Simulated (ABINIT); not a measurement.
Here is an ABINIT 10.8.3 (patched build) calculation.

File run.abi:

```
pp_dirpath "./"
pseudos "Au.GGA_PBE-JTH.xml, Cu.GGA_PBE-JTH.xml, Ni.GGA_PBE-JTH.xml"

acell 2.7458229106 2.7458229105 6.3409791168 Angstrom
rprim
     1.0000000000     0.0000000000     0.0000000000
    -0.5000000000     0.8660254038     0.0000000000
     0.0000000000     0.0000000000     1.0000000000
ntypat 3
znucl 79 29 28
natom 3
typat 1 2 3
xcart
    -0.0000000003     2.9957858425    11.9570229541
     0.0000000000     0.0000000000     4.2050099074
     2.5944266441     1.4978929210     7.8033949239

ecut 41.0
pawecutdg 63.0
pawxcdev 0

kptopt 1
ngkpt 11 11 4
nshiftk 1
shiftk 0.0 0.0 0.0

ixc -116133

nband 30
occopt 3
tsmear 0.05 eV

nsppol 2
spinat
     0.0000000000     0.0000000000     0.0000000000
     0.0000000000     0.0000000000     0.6000000000
     0.0000000000     0.0000000000     1.0000000000

nstep 100
tolvrs 1.0e-9

iomode 3
prtwf 0
prtden 0
prteig 0
prtebands 0
```

Potentials or basis: JTH PAW PBE v2.0.

Run with:

```bash
$ abinit run.abi > log 2>&1
```

Q: Predict the net moment.

A: 0.00 μB per cell.

Q: What does it give for the largest force?

A: 0.031 eV/Å.

Q: Estimate the pressure.

A: -6.6 GPa.

Q: Estimate the band gap on the k mesh.

A: None (metal or under the smearing width).

Stress tensor (GPa, compression positive):
```
-6.52  0.00  0.00
 0.00 -6.52  0.00
 0.00  0.00 -6.69
```

Caveat: small starting moments can end in a higher magnetic state in this program; the PAW data sets were made with another functional, which shifts forces and pressure a little. The run has no spin-orbit coupling, so splittings on Au are missing.

The PBEsol single point behind this (3 atoms in its input) took 18 min on one thread of AMD EPYC 7R43 (Zen 3). The host was shared, so the time is rough.
